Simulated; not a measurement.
# How Ni converges under different mixers and occupations

The cell (1 atom) is Ni as an experimental structure (space group Fm-3m). Source: COD entry 4320510, which need not be the ambient phase.

```
Ni
1.0
     0.00000    1.76987    1.76987
     1.76987    0.00000    1.76987
     1.76987    1.76987    0.00000
Ni
1
Direct
  0.00000 0.00000 0.00000
```

Site labels below count the atoms in this order, from 1.

Computed with DFT, PBE+U, PAW, plane waves, scalar-relativistic in a development build ahead of 0.2.0.

* Hubbard term (Dudarev form): U − J = 6.2 eV on Ni d, on Löwdin-orthonormalised all-electron atomic orbitals
* Plane-wave cutoff: 420 eV
* k-point mesh: 13×13×13 (Γ-centred)
* Occupations: Fermi–Dirac smearing, 0.1 eV
* Valence electrons: 18
* Spin: collinear, starting moments Ni1 2.00 μB

Site moments are integrals over atomic spheres and don't add up to the total.

The starting density is a sum of atomic densities. β is the mixing step of the charge; the magnetisation has a step of its own, which the program sets unless it is named.

A static U favours moments and orbital order; the result depends on U and need not be the measured state. With one magnetic atom in the cell its copies can only be parallel; orders in a larger cell may lie lower. Only one magnetic start was run, with no search, so the state need not be the lowest. The U is a test value, not one fitted to this metal, and a U on a metal's d shells tends to overstate moments.

Machine: 2 threads of x86-64 server CPU (shared host).

Each row changes the named settings. The search for lower states is off throughout, and rows that name a mixer don't switch to direct minimisation unless they say so. “A, then B” is a new run with the settings A changed by B. Counts include iterations that the program adds to test a close or to solve more bands, and some failed runs stop two short of their limit.

| settings | iteration limit | outcome | wall time (s) | result against the default run |
| --- | --- | --- | --- | --- |
| default SCF settings | default | converged in 10 iterations | 1.7 | reference |
| Fermi–Dirac width 0.003 eV, no switch to direct minimisation | 60 | converged in 14 iterations | 1.9 | free energy shifted by +22.1 meV/atom, zero-width estimate shifted by +2.6 meV/atom, pressure -0.7 GPa against -0.1 |
| linear mixing, β 0.3, no preconditioner | 60 | converged in 52 iterations | 4 | the same free energy |
| cold smearing, width 0.3 eV | 60 | converged in 10 iterations | 1.7 | free energy shifted by +15.0 meV/atom, zero-width estimate shifted by -0.5 meV/atom, pressure -0.5 GPa against -0.1 |
| tetrahedron occupations | 60 | converged in 10 iterations | 1.8 | free energy shifted by +17.0 meV/atom, zero-width estimate shifted by -2.6 meV/atom, pressure -0.3 GPa against -0.1 |
| 1 band beyond the filled ones | 60 | converged in 10 iterations | 1.7 | the same free energy |
| linear mixing, β 0.4, Kerker | 60 | converged in 29 iterations | 2.3 | the same free energy |
| Fermi–Dirac width 0.01 eV, no switch to direct minimisation | 60 | not converged after 60 iterations | 3.8 | wanders |
| Fermi–Dirac width 0.01 eV, no switch to direct minimisation, then iteration limit raised to 200 | 200 | not converged after 200 iterations | 11 | wanders |
| Fermi–Dirac width 0.01 eV, no switch to direct minimisation, then Fermi–Dirac smearing of 0.1 eV | 60 | converged in 10 iterations | 1.9 | the same free energy |
| Fermi–Dirac width 0.0005 eV, no switch to direct minimisation | 60 | converged in 10 iterations | 1.8 | free energy shifted by +22.2 meV/atom, zero-width estimate shifted by +2.6 meV/atom, pressure -0.5 GPa against -0.1 |
| MSR1 mixing, preconditioner none | 60 | converged in 10 iterations | 1.7 | the same free energy |

With the default settings (MSR1 mixing, preconditioner none) the run converges, spin-polarised, site moments Ni1 0.75 μB, total 0.69 μB per cell, no gap on the k-mesh. At the default threshold and band count the same state takes 10 iterations at best (“default SCF settings”) and 52 at worst (“linear mixing, β 0.3, no preconditioner”). 2 of 12 runs gave no result.
